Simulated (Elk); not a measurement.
# Sn (I4/mmm) in Elk: single point with PBE

Aim: the single point of Sn with PBE.

Program: Elk 11.2.3 (patched build). These are calculated values, not measurements. Logs are shortened: lines on timing, memory, paths and dates and some standing lists are left out, and cuts for length are marked.

## 1. The structure

The structure is tetragonal, space group I4/mmm (No. 139). The conventional cell has a = 4.058 Å, b = 4.058 Å, c = 3.322 Å, α = 90.00°, β = 90.00°, γ = 90.00°. Around Sn (site symmetry 4/mmm) lie 10 Sn at 3.32 Å.

This isn't the form of Sn at room conditions, which is tetragonal (white tin).

## 2. Single point, PBE

The input, elk.in:

```
tasks
  0

xctype
  20

rgkmax
  8.0

gmaxvr
  14.0

lmaxapw
  10

lmaxo
  10

nrmtscf
  1.5

nempty
  8

epspot
  1e-06

epsengy
  1e-05

maxscl
  120

stype
  3

swidth
  0.001837466

tforce
  .true.

sppath
  './'

avec
  -3.83461224178 3.83461224178 3.13838153908
  3.83461224178 -3.83461224178 3.13838153908
  3.83461224178 3.83461224178 -3.13838153908

atoms
  1
  'Sn.in'
  1
  0.0000000000 0.0000000000 0.0000000000   0.000 0.000 0.000

ngridk
  10 10 10
```

The input, Sn.in:

```
 'Sn'                                       : spsymb
 'tin'                                      : spname
  -50.0000                                  : spzn
   216395.0922                              : spmass
  0.282843E-06    2.6000    49.2770    600    : rminsp, rmt, rmaxsp, nrmt
  17                                        : nstsp
   1   0   1   2.00000  T                   : nsp, lsp, ksp, occsp, spcore
   2   0   1   2.00000  T
   2   1   1   2.00000  T
   2   1   2   4.00000  T
   3   0   1   2.00000  T
   3   1   1   2.00000  T
   3   1   2   4.00000  T
   3   2   2   4.00000  T
   3   2   3   6.00000  T
   4   0   1   2.00000  T
   4   1   1   2.00000  F
   4   1   2   4.00000  F
   4   2   2   4.00000  F
   4   2   3   6.00000  F
   5   0   1   2.00000  F
   5   1   1   1.00000  F
   5   1   2   1.00000  F
   1                                        : apword
    0.1500   0  F                           : apwe0, apwdm, apwve
   0                                        : nlx
   5                                        : nlorb
   0   2                                    : lorbl, lorbord
    0.1500   0  F                           : lorbe0, lorbdm, lorbve
    0.1500   1  F
   1   2                                    : lorbl, lorbord
    0.1500   0  F                           : lorbe0, lorbdm, lorbve
    0.1500   1  F
   2   2                                    : lorbl, lorbord
    0.1500   0  F                           : lorbe0, lorbdm, lorbve
    0.1500   1  F
   1   2                                    : lorbl, lorbord
    0.1500   0  F                           : lorbe0, lorbdm, lorbve
   -3.1993   0  T
   2   2                                    : lorbl, lorbord
    0.1500   0  F                           : lorbe0, lorbdm, lorbve
   -0.9327   0  T
```

Potentials or basis: APW+lo.

Command:

```console
$ OMP_NUM_THREADS=2 elk
```

INFO.OUT:

```text
┌─────────────────────────┐
│ Elk code version 11.2.3 │
└─────────────────────────┘

All units are atomic (Hartree, Bohr, etc.)

┌─────────────────────────────────────────────────┐
│ Ground-state run starting from atomic densities │
└─────────────────────────────────────────────────┘

Lattice vectors :
  -3.834612242       3.834612242       3.138381539
   3.834612242      -3.834612242       3.138381539
   3.834612242       3.834612242      -3.138381539

Reciprocal lattice vectors :
 -0.9579939631E-17  0.8192725771       1.001023175
  0.8192725771     -0.9579939631E-17   1.001023175
  0.8192725771      0.8192725771      0.2956943890E-16

Unit cell volume      :    184.5902001
Brillouin zone volume :    1.343788637

Muffin-tin inner radius fraction :   0.1000000000E-01

Nuclei treated as point charges

Species : 1 (Sn)
 parameters loaded from : Sn.in
 name : tin
 nuclear charge    :   -50.00000000
 electronic charge :    50.00000000
 atomic mass :    216395.0922
 muffin-tin radius :    2.600000000
 number of radial points in muffin-tin :    897
 inner part over the whole radius :   0.9999503718E-02
 number on inner part of muffin-tin    :    646
 approximate nuclear radius :   0.8828114845E-04
 number of mesh points to nuclear radius :    336
 atomic positions (lattice), magnetic fields (Cartesian) :
  1 :   0.00000000  0.00000000  0.00000000    0.00000000  0.00000000  0.00000000

Total number of atoms per unit cell :    1
Total muffin-tin volume :    73.62217664
 ratio of muffin-tin to unit cell volume :   0.3988411985

Spin treatment :
 spin-unpolarised

Number of Bravais lattice symmetries :   16
Number of crystal symmetries         :   16
Crystal has inversion symmetry
Real symmetric eigensolver will be used

k-point grid :     10    10    10
k-point offset :    0.000000000       0.000000000       0.000000000
k-point set is reduced with full crystal symmetry group
Total number of k-points :      102

Muffin-tin radius times maximum |G+k| :    8.000000000
 using average radius
Maximum |G+k| for APW functions       :    3.076923077
Maximum (1/2)|G+k|²                   :    4.733727811
Maximum |G| for potential and density :    14.00000000
Constant for pseudocharge density :    9
 order of it for each species :   16
 order of it for pair densities of each species (exact exchange by exxq0 0: 20) :   13
Radial integration step length :    1
[... 51 lines left out ...]
 core electron kinetic       :      6268.3947810728
 Coulomb                     :     -12518.362426932
 Coulomb potential           :     -10020.624587603
 nuclear-nuclear             :     -633.06237376860
 electron-nuclear            :     -13762.930056182
 Madelung                    :     -7508.0501331311
 xc potential                :     -218.79987859876
 exchange                    :     -162.60655205912
 correlation                 :     -2.7031959910638
 electron entropic           :    -0.15832247160785E-03
 total energy                :     -6179.3407688909
[... 9 lines left out ...]
Charges :
 core                        :    30.00000000
 valence                     :    20.00000000
 interstitial                :    1.996464134
 muffin-tins (core leakage)
  species : 1 (Sn)
   atom 1                    :    48.00353587     (  0.6622902744E-04)
 total in muffin-tins        :    48.00353587
 total calculated charge     :    49.99993338
 total charge                :    50.00000000
 error                       :   0.6661710982E-04

┌─────────────────┐
│ Loop number : 2 │
└─────────────────┘

Energies :
 Fermi                       :     0.13455689068783
 sum of occupied eigenvalues :     -3735.0636452586
 electron kinetic            :      6504.1874472482
 core electron kinetic       :      6268.2920021063
 Coulomb                     :     -12518.375368940
 Coulomb potential           :     -10020.612778316
 nuclear-nuclear             :     -633.06237376860
 electron-nuclear            :     -13762.966461851
 Madelung                    :     -7508.0689797821
 xc potential                :     -218.63831419071
 exchange                    :     -162.60740359226
 correlation                 :     -2.7031983412909
 electron entropic           :    -0.15851701328326E-03
 total energy                :     -6179.4986821426
[... 9 lines left out ...]
Charges :
 core                        :    30.00000000
 valence                     :    20.00000000
 interstitial                :    1.995962719
 muffin-tins (core leakage)
  species : 1 (Sn)
   atom 1                    :    48.00403728     (  0.6620276528E-04)
 total in muffin-tins        :    48.00403728
 total calculated charge     :    49.99993341
 total charge                :    50.00000000
 error                       :   0.6659037181E-04

RMS change in Kohn-Sham potential (target) :   0.6980186857E-01 (  0.1000000000E-05)
Absolute change in total energy (target)   :   0.1579132517     (  0.1000000000E-04)

[... 12 loops left out; their totals and residuals stand in TOTENERGY.OUT and RMSDVS.OUT ...]

┌──────────────────┐
│ Loop number : 15 │
└──────────────────┘

Energies :
 Fermi                       :     0.24308082164228
 sum of occupied eigenvalues :     -3730.4689209242
 electron kinetic            :      6505.0381189399
 core electron kinetic       :      6268.1787570276
 Coulomb                     :     -12518.770236838
 Coulomb potential           :     -10019.719731584
 nuclear-nuclear             :     -633.06237376860
 electron-nuclear            :     -13764.526972172
 Madelung                    :     -7508.9103710457
 xc potential                :     -215.78730827989
 exchange                    :     -162.64727788111
 correlation                 :     -2.7029479524866
 electron entropic           :    -0.17367074151961E-03
 total energy                :     -6179.0825174022
[... 9 lines left out ...]
Charges :
 core                        :    30.00000000
 valence                     :    20.00000000
 interstitial                :    1.954643608
 muffin-tins (core leakage)
  species : 1 (Sn)
   atom 1                    :    48.04535639     (  0.6463463635E-04)
 total in muffin-tins        :    48.04535639
 total calculated charge     :    49.99993502
 total charge                :    50.00000000
 error                       :   0.6498442097E-04

RMS change in Kohn-Sham potential (target) :   0.6906024671E-08 (  0.1000000000E-05)
Absolute change in total energy (target)   :   0.9253969438E-05 (  0.1000000000E-04)

Convergence targets achieved

┌──────────────────┐
│ Loop number : 16 │
└──────────────────┘

Energies :
 Fermi                       :     0.24308082144178
 sum of occupied eigenvalues :     -3730.4689208974
 electron kinetic            :      6505.0381190153
 core electron kinetic       :      6268.1787569589
 Coulomb                     :     -12518.770236926
 Coulomb potential           :     -10019.719731644
 nuclear-nuclear             :     -633.06237376860
 electron-nuclear            :     -13764.526972273
 Madelung                    :     -7508.9103711042
 xc potential                :     -215.78730826901
 exchange                    :     -162.64727788146
 correlation                 :     -2.7029479526196
 electron entropic           :    -0.17367073859687E-03
 total energy                :     -6179.0825174155
[... 9 lines left out ...]
Charges :
 core                        :    30.00000000
 valence                     :    20.00000000
 interstitial                :    1.954643614
 muffin-tins (core leakage)
  species : 1 (Sn)
   atom 1                    :    48.04535639     (  0.6463463626E-04)
 total in muffin-tins        :    48.04535639
 total calculated charge     :    49.99993502
 total charge                :    50.00000000
 error                       :   0.6498442082E-04

┌──────────────────────────────┐
│ Self-consistent loop stopped │
└──────────────────────────────┘

Wrote STATE.OUT

Warning : forces can be off the total's slope at a low rgkmax or by a GGA

Forces :
 species :    1 (Sn)
  atom :    1
   Hellmann-Feynman          :     0.00000000    0.00000000    0.00000000
   IBS                       :     0.00000000    0.00000000   -0.00000000
   total force               :     0.00000000    0.00000000    0.00000000
   total magnitude           :     0.00000000
```

EQATOMS.OUT:

```text
Species :    1 (Sn)
 atom    1 is equivalent to atom(s)
   1
```

Wall time 18 s (2 threads of Arm Neoverse V2, shared host); peak memory 0.09 GiB.

What came out:

| Quantity | Value |
| --- | --- |
| Free energy | -168141.4010 eV |
| Band gap on the k mesh | none (metal or under the smearing width) |
| Density of states at the Fermi level | 0.58 states/eV per cell |

Levels at points of the mesh, in eV from the Fermi level:
| k point | band 6 | band 7 | band 8 | band 9 | band 10 | band 11 | band 12 | band 13 | band 14 | band 15 |
| --- | --- | --- | --- | --- | --- | --- | --- | --- | --- | --- |
| (0.00, 0.00, 0.00) | -21.45 | -21.44 | -21.33 | -11.00 | 6.83 | 6.83 | 9.38 | 10.27 | 11.45 | 13.08 |
| (0.50, 0.00, 0.00) | -21.37 | -21.31 | -21.28 | -5.72 | -4.12 | 3.11 | 4.39 | 7.23 | 7.40 | 14.20 |
| (0.50, 0.50, 0.00) | -21.41 | -21.37 | -21.29 | -7.24 | -4.64 | 5.84 | 7.82 | 10.41 | 10.96 | 12.19 |
| (0.50, 0.50, 0.50) | -21.30 | -21.30 | -21.27 | -3.36 | -1.53 | -1.53 | 2.57 | 3.10 | 6.13 | 21.08 |

## 3. For comparison

An earlier run on the cell as given: functional PBEsol; potentials or basis APW+lo converged; rgkmax 10; k mesh 10 × 10 × 10; occupations fermi-dirac, width 0.05 eV; no spin polarisation.

- Band gap on the k mesh: none (metal or under the smearing width)
- Density of states at the Fermi level: 0.58 states/eV per cell
